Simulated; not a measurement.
## Choice of functional: Zr

```
Zr
1.0
     3.23200    0.00000    0.00000
    -1.61600    2.79899    0.00000
     0.00000    0.00000    5.14700
Zr
2
Direct
  0.33333 0.66667 0.25000
  0.66667 0.33333 0.75000
```

Atom numbers follow the list: Zr1, Zr2.

The cell is COD entry 9008523, as deposited and not checked against the literature; nothing was relaxed.

One fixed cell is solved with several functionals by all-electron LAPW, scalar-relativistically. A positive pressure means that the functional wants a larger cell.

Settings: a Γ-centred 13×13×7 k mesh, Fermi–Dirac smearing of 0.03 eV, basis error target 0.25 meV/atom, no spin polarisation.

```csv
setting,P (GPa),"lowest level at Γ above −25 eV, from the valence-band top or, without a gap, the Fermi level (eV)"
PBE,?,-5.67
LDA,-6.09,-5.67
PBEsol,-3.27,-5.69
r²SCAN,0.93,?
```

Q: What belongs in the row "PBE", column "P (GPa)"?

A: 0.50.

Q: Give the missing entry: row "r²SCAN", column "lowest level at Γ above −25 eV, from the valence-band top or, without a gap, the Fermi level (eV)".

A: -6.03.

Timing: 4 timed runs behind this (inputs of 2 atoms) needed 19 to 38 s of wall time each, on one thread of Arm Neoverse V1 or Intel Xeon 6975P-C (Granite Rapids). The hosts were shared, so the times are rough. The program was a development build.
